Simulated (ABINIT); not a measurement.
Crystal: Sn2Pt.

```
CELL_PARAMETERS angstrom
0.00000 3.21250 3.21250
3.21250 0.00000 3.21250
3.21250 3.21250 0.00000
ATOMIC_POSITIONS crystal
Pt 0.00000 0.00000 0.00000
Sn 0.75000 0.75000 0.75000
Sn 0.25000 0.25000 0.25000
```

Base run:

* Program: ABINIT 10.8.3 (patched build)
* Functional: PBEsol
* Potentials or basis: JTH PAW PBE v2.0
* Cutoff: 707 eV
* k mesh: 7 × 7 × 7
* Occupations: fermi-dirac, width 0.05 eV
* Spin: no spin polarisation

Its results: band gap on the k mesh none (metal or under the smearing width); pressure 1.3 GPa.

Question: After a change of settings the same cell gave: band gap on the k mesh none (metal or under the smearing width); pressure 1.9 GPa. Which change was it?
A. functional from PBEsol to BLYP
B. functional from PBEsol to SCAN
C. functional from PBEsol to LDA
D. functional from PBEsol to WC

Answer: D.

Caveats: the PAW data sets were made with another functional, which shifts forces and pressure a little.

The runs don't all hold the same shells in valence.

Runs at the PBE level aren't shown here.

Time and hardware: 11 timed runs behind this (inputs of 3 atoms) took 79 s to 3.8 min of wall time each (median 1.9 min), on one thread of Arm Neoverse V1 or Arm Neoverse V2. The hosts were shared, so the times are rough.
